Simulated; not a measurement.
# EuS3 (P1): convergence with wavefunction cutoff

Aim: find how far wavefunction cutoff must go before the results for EuS3 settle, at PBE. This setting moves, with any that are tied to it; all else stays.

Everything below comes from runs of the program. Logs are shortened: lines on timing, memory, paths and dates and some standing lists are left out, and cuts for length are marked.

### Step 1. The cell of the first run

The typed cell holds 4 atoms: a = 5.774 Å, b = 5.774 Å, c = 5.774 Å, α = 140.35°, β = 140.35°, γ = 57.33°.

The cell comes from a database or a generator and needn't be the stable form of this composition.

The cell isn't the ideal one: atoms moved at random, drawn with an rms of 0.05 Å.

### Step 2. With wavefunction cutoff 200 eV

The input, input.yaml:

```yaml
crystal:
  lattice:
    - [-1.958231, 1.958231, 5.066036]
    - [1.958231, -1.958231, 5.066036]
    - [1.958231, 1.958231, -5.066036]
  atoms:
    - { symbol: Eu, position: [-0.003528, -0.003337, -0.003025], spin: 7.0 }
    - { symbol: S, position: [0.51208, 0.5031, 0.011249] }
    - { symbol: S, position: [0.237204, 0.744691, 0.482217] }
    - { symbol: S, position: [0.731019, 0.243979, 0.484508] }
hamiltonian:
  xc: pbe
  pseudopotentials: { kind: paw }
magnetization:
  spin_polarized: true
kpoints:
  mp_grid: { grid: [5, 5, 7] }
scf:
  occupations: { method: fermi_dirac, width: 0.1 }
output:
  forces: true
  stress: true
  eigenvalues: true
basis:
  ecutwfc: "200 eV"
```

Potentials or basis: built-in PAW.

Started as:

```bash
$ dft run input.yaml --threads 2 --pin off --max-ram 5632MiB --backend cpu --events-out ev --progress --plain --runs-dir out
```

Standard output:

```text
Warning: basis.ecutwfc = 200 eV is below the records' recommended 420 eV, and the density's cutoff is lower with it unless basis.ecutrho_ratio is high enough to keep the records' density cutoff: compare with a run at a higher cutoff
Warning: RAYON_NUM_THREADS=2 ignored (pool sized by the plan → 2); use --threads N
basis.fft_grid_basis auto: the FFT boxes are laid along the combinations [[1, 0, 1], [0, 1, 1], [0, 0, 1]] of the cell's own vectors, 3.916, 3.916 and 5.774 Å long. The dense box has 20×20×27 points. Along the cell's own vectors, as sized, it would have 27×27×27, 1.82 times as many. basis.fft_grid_basis: typed keeps the cell's own vectors: state it where this run's energies or levels are differenced outside the engine with another run's, or held beside a run that keeps those vectors.
Engine: dft, aarch64-unknown-linux-gnu
Pseudopotentials: kind: paw
Pseudopotential: Eu, paw, valence charge 17, recommended cutoff 420 eV (normal), Eu.paw
Pseudopotential: S, paw, valence charge 6, recommended cutoff 420 eV (normal), S.paw
Functional definition: PBE
  parameter kappa = 0.804
  parameter beta = 0.06672455060314922
  exchange = pbe_x(kappa = kappa, mu = beta*pi^2/3)
  correlation = pbe_c(beta = beta)
Crystal: 4 atoms, lattice volume = 77.706 Å³
Basis set: ecut = 200 eV, 511 PW (Γ), FFT grids on a1+a3, a2+a3, a3, exchange–correlation on 40×40×54 points (8 copies of the dense FFT grid, shifted against one another)
Bands: 26, of which v1, the nominal top of the filled ones, is band 18 counted from 1 (17 counted from 0)
Symmetry: 1 space group operations
Space group: P1 (ITA 1), of the structure as read, at distance tolerance 4.3e-5 Å
Magnetic group: BNS 1.1 (UNI 1), of the structure as read, at distance tolerance 4.3e-5 Å
k-points: 88 of 175 (time reversal used)
Non-local potential: Eu, projectors of the file, l = 0: 3, l = 1: 2, l = 2: 2, l = 3: 3
Non-local potential: S, projectors of the file, l = 0: 2, l = 1: 2, l = 2: 2
PAW form: soft (Blöchl's): semilocal exchange-correlation on the pseudo side does not see the compensation charge
PAW one-centre angular grid: Eu, 590 points (default); XC on 64 Gauss nodes
PAW one-centre angular grid: S, 110 points (default); XC on 64 Gauss nodes
Initial density: superposition of atomic densities (chi_scale 0.1, normalization cell)
Starting moments: Σ|m| = 7 μB on 1 of 4 sites
Initial wavefunctions: pseudopotential atomic-orbital guess
[... 26 lines left out ...]
Free energy (F): -11463.696991 eV
Harris-Foulkes:  -11463.696991 eV  (|F-HF|=4.78e-9)
Internal energy: -11463.564687 eV  (E = F + TS)
E sigma→0 (E₀):  -11463.630839 eV
Entropy (-TS):   -0.132304 eV (-33.076 meV/atom)
Fermi energy:    9.771515 eV
--- Per-component energies (eV) ---
  E_band       = 42.207128
  E_kinetic    = 682.603618
  E_local      = -2251.182305  (includes V_loc(G=0)·N_el)
  E_nonlocal   = 587.441128
  E_hartree    = 895.779832
  E_xc         = -470.919373
  E_vxc        = -468.280197  (∫ρ·V_xc dr)
  E_paw        = -8212.539625  (= ΣΔE_a)
  E_vpaw       = -299.931828  (= ΣTr[D̂ρ^β])
  E_aug_tail   = -0.000055  (compensation charges beyond the density's cutoff)
  E_ewald      = -2694.747906
  E_smearing   = -0.132304  (= −TS)
  E_closure    = 0.000000  (closes the sum)
  Σ components = -11463.696991   (vs F -11463.696991, Δ=0.00e0)
--- Forces (eV/Å), atoms counted from 1 ---
  atom   1  Eu     0.06374845     0.26780198    -0.03126378
  atom   2  S     -0.07350463    -0.33492755    -0.14224350
  atom   3  S      0.03359853     0.03042813    -0.01588893
  atom   4  S     -0.02384825     0.03670577     0.18939532
  max |Σ_I F_I| component: 8.33e-6 eV/Å
--- Stress (GPa, compression-positive) ---
        4.496009       0.181494      -0.044175
        0.181494       4.437540      -0.060928
       -0.044175      -0.060928       2.739790
  P = ⅓ Tr σ = 3.8911 GPa (38.911 kbar)
--- Band table (eV; the first three rows and the last of 176) ---
  k-point 0 ↑: bands = ["-30.9463", "-9.2765", "-9.1514", "-9.1477", "-4.6873", "-1.7598", "-0.3193", "4.9677", "5.6645", "5.6836", "7.8569", "8.0347", "8.2024", "8.7349", "8.8531", "8.8553", "8.9482", "9.2946", "9.5896", "9.6172", "10.4417", "11.4549", "11.5122", "13.3138", "13.8573", "14.3083"]
  k-point 1 ↑: bands = ["-30.9454", "-9.2644", "-9.2545", "-9.2022", "-4.3456", "-1.5659", "-0.8753", "4.7642", "5.6868", "6.7839", "7.0554", "7.2008", "8.6023", "8.8107", "8.8296", "8.8880", "8.9255", "9.1015", "9.1719", "9.6354", "9.9288", "10.5112", "11.6613", "13.5796", "14.3583", "14.9724"]
  k-point 2 ↑: bands = ["-30.9303", "-9.3853", "-9.3035", "-9.2333", "-3.4751", "-1.7570", "-1.4838", "4.3064", "5.9972", "6.1698", "6.5875", "7.0800", "8.7192", "8.9015", "9.0203", "9.0327", "9.0585", "9.0837", "9.2435", "9.4336", "10.1510", "10.2714", "12.0358", "14.1662", "14.6009", "15.0740"]
  k-point 87 ↓: bands = ["-27.5066", "-7.1620", "-6.9101", "-6.8171", "-3.2883", "-1.9310", "-1.5616", "4.3793", "5.8546", "6.2118", "6.6296", "7.2758", "9.3094", "9.6785", "9.8101", "11.8062", "13.5062", "13.5408", "13.5628", "13.6734", "13.7612", "13.8211", "13.8910", "14.8697", "15.1851", "16.0499"]
```

Wall time 11 s (2 threads of Arm Neoverse V2, shared host); peak memory 0.44 GiB.

What came out:

```
Free energy            : -11463.6970 eV
Pressure               : 3.9 GPa
Largest force          : 0.371 eV/Å
Band gap on the k mesh : none (metal or under the smearing width)
Net moment             : 6.40 μB per cell
Absolute moment        : 7.02 μB per cell
Site moments           : Eu +6.64; S -0.15, -0.06 μB
```

### Step 3. With wavefunction cutoff 250 eV

input.yaml, as its differences from that of step 2:

```diff
@@ -24,2 +24,2 @@
 basis:
-  ecutwfc: "200 eV"
+  ecutwfc: "250 eV"
```

Potentials or basis: built-in PAW.

Started as:

```bash
$ dft run input.yaml --threads 2 --pin off --max-ram 5632MiB --backend cpu --events-out ev --progress --plain --runs-dir out
```

It took 13 s on 2 threads of Arm Neoverse V2, shared host; peak memory 0.48 GiB.

Results:

```
Free energy            : -11473.7626 eV
Pressure               : 2.0 GPa
Largest force          : 0.418 eV/Å
Band gap on the k mesh : none (metal or under the smearing width)
Net moment             : 6.17 μB per cell
Absolute moment        : 6.99 μB per cell
Site moments           : Eu +6.46; S -0.20, -0.08 μB
```

### Step 4. With wavefunction cutoff 300 eV

input.yaml, as its differences from that of step 3:

```diff
@@ -24,2 +24,2 @@
 basis:
-  ecutwfc: "250 eV"
+  ecutwfc: "300 eV"
```

Started as:

```bash
$ dft run input.yaml --threads 2 --pin off --max-ram 5632MiB --backend cpu --events-out ev --progress --plain --runs-dir out
```

Run time: 18 s. Hardware: 2 threads of Arm Neoverse V2, shared host; peak memory 0.52 GiB.

What came out:

```
Free energy            : -11475.3076 eV
Pressure               : 1.1 GPa
Largest force          : 0.390 eV/Å
Band gap on the k mesh : none (metal or under the smearing width)
Net moment             : 6.10 μB per cell
Absolute moment        : 6.97 μB per cell
Site moments           : Eu +6.39; S -0.21, -0.09 μB
```

### Step 5. With wavefunction cutoff 350 eV

input.yaml, as its differences from that of step 4:

```diff
@@ -24,2 +24,2 @@
 basis:
-  ecutwfc: "300 eV"
+  ecutwfc: "350 eV"
```

Started as:

```bash
$ dft run input.yaml --threads 2 --pin off --max-ram 5632MiB --backend cpu --events-out ev --progress --plain --runs-dir out
```

It took 21 s on 2 threads of Arm Neoverse V2, shared host; peak memory 0.55 GiB.

What came out:

```
Free energy            : -11475.4546 eV
Pressure               : 1.0 GPa
Largest force          : 0.389 eV/Å
Band gap on the k mesh : none (metal or under the smearing width)
Net moment             : 6.08 μB per cell
Absolute moment        : 6.96 μB per cell
Site moments           : Eu +6.38; S -0.21, -0.09 μB
```

### Step 6. With wavefunction cutoff 400 eV

input.yaml, as its differences from that of step 5:

```diff
@@ -24,2 +24,2 @@
 basis:
-  ecutwfc: "350 eV"
+  ecutwfc: "400 eV"
```

Potentials or basis: built-in PAW.

Started as:

```bash
$ dft run input.yaml --threads 2 --pin off --max-ram 5632MiB --backend cpu --events-out ev --progress --plain --runs-dir out
```

Wall time 21 s (2 threads of Arm Neoverse V2, shared host); peak memory 0.5 GiB.

The run converged. Its results:

| Quantity | Value |
| --- | --- |
| Free energy | -11475.4618 eV |
| Pressure | 1.0 GPa |
| Largest force | 0.390 eV/Å |
| Band gap on the k mesh | none (metal or under the smearing width) |
| Net moment | 6.08 μB per cell |
| Absolute moment | 6.96 μB per cell |
| Site moments | Eu +6.38; S -0.21, -0.09 μB |

### Step 7. With wavefunction cutoff 450 eV

input.yaml, as its differences from that of step 6:

```diff
@@ -24,2 +24,2 @@
 basis:
-  ecutwfc: "400 eV"
+  ecutwfc: "450 eV"
```

Started as:

```bash
$ dft run input.yaml --threads 2 --pin off --max-ram 5632MiB --backend cpu --events-out ev --progress --plain --runs-dir out
```

It took 29 s on 2 threads of Arm Neoverse V2, shared host; peak memory 0.54 GiB.

The run converged. Its results:

| Quantity | Value |
| --- | --- |
| Free energy | -11475.4642 eV |
| Pressure | 1.0 GPa |
| Largest force | 0.390 eV/Å |
| Band gap on the k mesh | none (metal or under the smearing width) |
| Net moment | 6.08 μB per cell |
| Absolute moment | 6.96 μB per cell |
| Site moments | Eu +6.38; S -0.21, -0.09 μB |

### Step 8. With wavefunction cutoff 500 eV

input.yaml, as its differences from that of step 7:

```diff
@@ -24,2 +24,2 @@
 basis:
-  ecutwfc: "450 eV"
+  ecutwfc: "500 eV"
```

Started as:

```bash
$ dft run input.yaml --threads 2 --pin off --max-ram 5632MiB --backend cpu --events-out ev --progress --plain --runs-dir out
```

It took 31 s on 2 threads of Arm Neoverse V2, shared host; peak memory 0.59 GiB.

The run converged. Its results:

| Quantity | Value |
| --- | --- |
| Free energy | -11475.4660 eV |
| Pressure | 1.0 GPa |
| Largest force | 0.390 eV/Å |
| Band gap on the k mesh | none (metal or under the smearing width) |
| Net moment | 6.08 μB per cell |
| Absolute moment | 6.96 μB per cell |
| Site moments | Eu +6.38; S -0.21, -0.09 μB |

### Step 9. With wavefunction cutoff 600 eV

input.yaml, as its differences from that of step 8:

```diff
@@ -24,2 +24,2 @@
 basis:
-  ecutwfc: "500 eV"
+  ecutwfc: "600 eV"
```

Potentials or basis: built-in PAW.

Started as:

```bash
$ dft run input.yaml --threads 2 --pin off --max-ram 5632MiB --backend cpu --events-out ev --progress --plain --runs-dir out
```

It took 38 s on 2 threads of Arm Neoverse V2, shared host; peak memory 0.69 GiB.

The run converged. Its results:

```yaml
Free_energy: -11475.4667 eV
Pressure: 1.0 GPa
Largest_force: 0.390 eV/Å
Band_gap_on_the_k_mesh: none (metal or under the smearing width)
Net_moment: 6.08 μB per cell
Absolute_moment: 6.96 μB per cell
Site_moments: Eu +6.38; S -0.21, -0.09 μB
```

### Step 10. With wavefunction cutoff 800 eV

input.yaml, as its differences from that of step 9:

```diff
@@ -24,2 +24,2 @@
 basis:
-  ecutwfc: "600 eV"
+  ecutwfc: "800 eV"
```

Started as:

```bash
$ dft run input.yaml --threads 2 --pin off --max-ram 5632MiB --backend cpu --events-out ev --progress --plain --runs-dir out
```

Run time: 48 s. Hardware: 2 threads of Arm Neoverse V2, shared host; peak memory 0.92 GiB.

The run converged. Its results:

- Free energy: -11475.4673 eV
- Pressure: 1.0 GPa
- Largest force: 0.390 eV/Å
- Band gap on the k mesh: none (metal or under the smearing width)
- Net moment: 6.08 μB per cell
- Absolute moment: 6.96 μB per cell
- Site moments: Eu +6.38; S -0.21, -0.09 μB

### Step 11. Summary

| wavefunction cutoff | energy less the tightest run, at zero smearing (meV/atom) | pressure (GPa) | largest force (eV/Å) | absolute moment (μB) | SCF cycles | CPU time (s) | peak memory (GiB) |
| --- | --- | --- | --- | --- | --- | --- | --- |
| 200 eV | 2942.08 | 3.89 | 0.371 | 7.02 | 14 | 22 | 0.44 |
| 250 eV | 425.69 | 1.99 | 0.418 | 6.99 | 13 | 25 | 0.48 |
| 300 eV | 39.79 | 1.13 | 0.390 | 6.97 | 13 | 34 | 0.52 |
| 350 eV | 3.18 | 1.00 | 0.389 | 6.96 | 13 | 39 | 0.55 |
| 400 eV | 1.38 | 0.99 | 0.390 | 6.96 | 13 | 41 | 0.5 |
| 450 eV | 0.77 | 0.99 | 0.390 | 6.96 | 13 | 54 | 0.54 |
| 500 eV | 0.31 | 1.00 | 0.390 | 6.96 | 13 | 60 | 0.59 |
| 600 eV | 0.14 | 1.00 | 0.390 | 6.96 | 13 | 74 | 0.69 |
| 800 eV | 0.00 | 0.99 | 0.390 | 6.96 | 13 | 93 | 0.92 |

Against the tightest run, the energy stays within 1 meV/atom from 450 eV on; the pressure stays within 0.1 GPa from 350 eV on; the largest force stays within 0.005 eV/Å from 300 eV on; the absolute moment stays within 0.02 μB from 300 eV on. The tightest run that finished is the yardstick and may itself not be fully converged.

Caveats: spin-orbit coupling is left out, which moves the levels of the heavy elements; a cell with one magnetic atom can't hold antiferromagnetic order, which such compounds often take; without U or exact exchange the f levels are misplaced, which can close gaps and shift moments and volumes.
